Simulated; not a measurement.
A 9-atom cell of Tl2SnCl6 started from a crystallographic database at its r2SCAN+rVV10 geometry, run at 3 levels of theory. Non-magnetic throughout; all numbers are computed.

The PBE+SOC input:
```yaml
crystal:
  lattice:
    - [0.0, 4.9361590214, 4.9361590214]
    - [4.9361590214, 0.0, 4.9361590214]
    - [4.9361590214, 4.9361590214, 0.0]
  atoms:
    - { symbol: Tl, position: [0.25, 0.25, 0.25] }
    - { symbol: Tl, position: [0.75, 0.75, 0.75] }
    - { symbol: Sn, position: [0.0, 0.0, 0.0] }
    - { symbol: Cl, position: [0.7529609925, 0.2470390075, 0.2470390075] }
    - { symbol: Cl, position: [0.2470390075, 0.7529609925, 0.2470390075] }
    - { symbol: Cl, position: [0.2470390075, 0.7529609925, 0.7529609925] }
    - { symbol: Cl, position: [0.7529609925, 0.2470390075, 0.7529609925] }
    - { symbol: Cl, position: [0.2470390075, 0.2470390075, 0.7529609925] }
    - { symbol: Cl, position: [0.7529609925, 0.7529609925, 0.2470390075] }
kpoints:
  mp_grid: { grid: [4, 4, 4] }
  band_path:
    path:
      - [0.0, 0.0, 0.0]
      - [0.5, 0.0, 0.5]
      - [0.625, 0.25, 0.625]
      - [0.375, 0.375, 0.75]
      - [0.5, 0.5, 0.5]
      - [0.5, 0.25, 0.75]
      - [0.0, 0.5, 0.5]
    npoints: 1
hamiltonian:
  xc: pbe
scf:
  occupations: { method: fixed }
  n_extra_bands: 12
magnetization:
  noncollinear: true
  spin_orbit: true
output:
  forces: true
  stress: true
  eigenvalues: true
  write_density: true
  write_potential: true
  elf: true
  volumetric_format: npy
```

Main results, then, where recorded, the levels near the gap in eV from the Fermi energy (columns number the bands from 0), one row a point of the path (Γ, X, U, K, L, W, X):
```
Crystal: 9 atoms, lattice volume = 240.546 Å³
Symmetry: 48 space group operations + 48 with time reversal
Magnetic group: BNS 225.117 (UNI 1619)
```
```
Basis set: ecut = 420 eV, 4693 PW (Γ)
k-points: 8 of 64
SCF converged after 9 iterations
Free energy (F): -35472.076391 eV
Fermi energy:    3.503268 eV
--- Forces (eV/Å), atoms counted from 1 ---
  atom   1  Tl      0.00000      0.00000      0.00000
  atom   2  Tl      0.00000      0.00000      0.00000
  atom   3  Sn      0.00000      0.00000      0.00000
  atom   4  Cl      0.16575      0.00000      0.00000
  atom   5  Cl      0.00000      0.16575      0.00000
  atom   6  Cl    -0.16575      0.00000      0.00000
  atom   7  Cl      0.00000    -0.16575      0.00000
  atom   8  Cl      0.00000      0.00000      0.16575
  atom   9  Cl      0.00000      0.00000    -0.16575
--- Stress (GPa, compression-positive) ---
        2.482623       0.000000       0.000000
        0.000000       2.482623       0.000000
        0.000000       0.000000       2.482623
  P = ⅓ Tr σ = 2.4826 GPa (24.826 kbar)
```
```tsv
band_76	band_77	band_78	band_79	band_80	band_81	band_82	band_83	band_84	band_85	band_86	band_87
-0.071	-0.071	0.000	0.000	0.000	0.000	2.375	2.375	5.600	5.600	5.633	5.633
-0.533	-0.533	-0.045	-0.045	-0.012	-0.012	3.577	3.577	4.078	4.078	4.484	4.484
-0.381	-0.381	-0.176	-0.176	-0.166	-0.166	3.587	3.587	4.286	4.286	4.506	4.506
-0.381	-0.381	-0.176	-0.176	-0.166	-0.166	3.587	3.587	4.286	4.286	4.506	4.506
-0.368	-0.368	-0.329	-0.329	-0.273	-0.273	3.357	3.357	4.390	4.390	4.402	4.402
-0.369	-0.369	-0.251	-0.251	-0.229	-0.229	3.610	3.610	4.396	4.396	4.439	4.439
-0.533	-0.533	-0.045	-0.045	-0.012	-0.012	3.577	3.577	4.078	4.078	4.484	4.484
```

PBE+SOC gives a direct gap of 2.37 eV at Γ.

Q: Another run on the same cell gave
```
Basis set: ecut = 500 eV, 6081 PW (Γ)
k-points: 8 of 64
SCF converged after 6 iterations
Free energy (F): -35468.129389 eV
Fermi energy:    3.123487 eV
--- Forces (eV/Å), atoms counted from 1 ---
  atom   1  Tl      0.00000      0.00000      0.00000
  atom   2  Tl      0.00000      0.00000      0.00000
  atom   3  Sn      0.00000      0.00000      0.00000
  atom   4  Cl    -0.02664      0.00000      0.00000
  atom   5  Cl      0.00000    -0.02664      0.00000
  atom   6  Cl      0.02664      0.00000      0.00000
  atom   7  Cl      0.00000      0.02664      0.00000
  atom   8  Cl      0.00000      0.00000    -0.02664
  atom   9  Cl      0.00000      0.00000      0.02664
--- Stress (GPa, compression-positive) ---
        0.887763       0.000000       0.000000
        0.000000       0.887763       0.000000
        0.000000       0.000000       0.887763
  P = ⅓ Tr σ = 0.8878 GPa (8.878 kbar)
```
```tsv
band_38	band_39	band_40	band_41	band_42	band_43
-0.029	-0.029	-0.029	2.838	7.184	7.184
-0.492	-0.018	0.000	4.076	4.885	5.701
-0.338	-0.176	-0.130	4.076	5.206	5.822
-0.338	-0.176	-0.130	4.076	5.206	5.822
-0.358	-0.315	-0.315	3.832	5.297	5.316
-0.386	-0.199	-0.199	4.101	5.446	5.517
-0.492	-0.018	0.000	4.076	4.885	5.701
```
Which level of theory gave it?

A: It is r2SCAN, on 4×4×4; the blocks that differ from the first input, but for the band path:
```yaml
hamiltonian:
  xc: r2scan
scf:
  occupations: { method: fixed }
  n_extra_bands: 6
```
(magnetization left out)
r2SCAN gives an indirect gap of 2.84 eV, from X to Γ; the least direct gap is 2.87 eV at Γ. With the atoms held, the mean pressure is +0.89 GPa (compression positive).

Q: Another run on the same cell gave
```
Basis set: ecut = 420 eV, 4693 PW (Γ)
k-points: 8 of 64
hybrid outer 1: dexx = +2.222e-2 eV, tail = 7.56e-5 eV
hybrid outer 2: dexx = +1.639e-6 eV, tail = 5.16e-8 eV, Δε = 1.38e-3 eV, ΔF = 2.13e-3 eV/Å
hybrid SCF converged: 2 outer / 12 inner (+2 warm-up)
Free energy (F): -35413.930358 eV
Fermi energy:    2.757391 eV
--- Forces (eV/Å), atoms counted from 1 ---
  atom   1  Tl      0.00000      0.00000      0.00000
  atom   2  Tl      0.00000      0.00000      0.00000
  atom   3  Sn      0.00000      0.00000      0.00000
  atom   4  Cl    -0.17459      0.00000      0.00000
  atom   5  Cl      0.00000    -0.17459      0.00000
  atom   6  Cl      0.17459      0.00000      0.00000
  atom   7  Cl      0.00000      0.17459      0.00000
  atom   8  Cl      0.00000      0.00000    -0.17459
  atom   9  Cl      0.00000      0.00000      0.17459
--- Stress (GPa, compression-positive) ---
        1.329332       0.000000       0.000000
        0.000000       1.329332       0.000000
        0.000000       0.000000       1.329332
  P = ⅓ Tr σ = 1.3293 GPa (13.293 kbar)
```
```tsv
band_38	band_39	band_40	band_41	band_42	band_43
-0.224	-0.224	-0.224	3.463	7.783	7.783
-0.482	-0.214	0.000	4.775	5.433	6.281
-0.373	-0.341	-0.134	4.784	5.757	6.396
-0.373	-0.341	-0.134	4.784	5.757	6.396
-0.478	-0.478	-0.386	4.524	5.847	5.862
-0.593	-0.206	-0.206	4.811	6.004	6.082
-0.482	-0.214	0.000	4.775	5.433	6.281
```
Which level of theory gave it?

A: It is HSE06, judged by the exchange loop and the size of the gap (a near hybrid could fit too), on 4×4×4; the blocks that differ from the first input, but for the band path:
```yaml
hamiltonian:
  xc: hse06
scf:
  occupations: { method: fixed }
  n_extra_bands: 6
```
(magnetization left out)
With HSE06 the valence top lies at X and the conduction bottom at Γ, 3.46 eV higher; the smallest vertical gap, at Γ, is 3.69 eV. The mean pressure at these positions is +1.3 GPa, compression counted positive. The stress of a hybrid is loosely converged here.

Totals of different functionals, or with and without spin-orbit coupling, can't be compared.

Only the levels marked +SOC include spin-orbit coupling.

Run times: 6 timed runs behind this (inputs of 9 atoms) took 6.2 s to 1.7 min of wall time each (median 12 s), on 2 threads of AMD EPYC 7R13 (Zen 3), plus one NVIDIA H100 GPU for 2 of the runs. Among them: PBE band structure, 6.2 s on 2 threads; r2SCAN single point, 7 s on 2 threads; r2SCAN+rVV10 relaxation, 67 s on 2 threads; HSE06 single point, 1.7 min on one NVIDIA H100 GPU, with 2 threads. The times give a sense of scale, and aren't a controlled comparison. The hosts were shared, and the program was a development build.
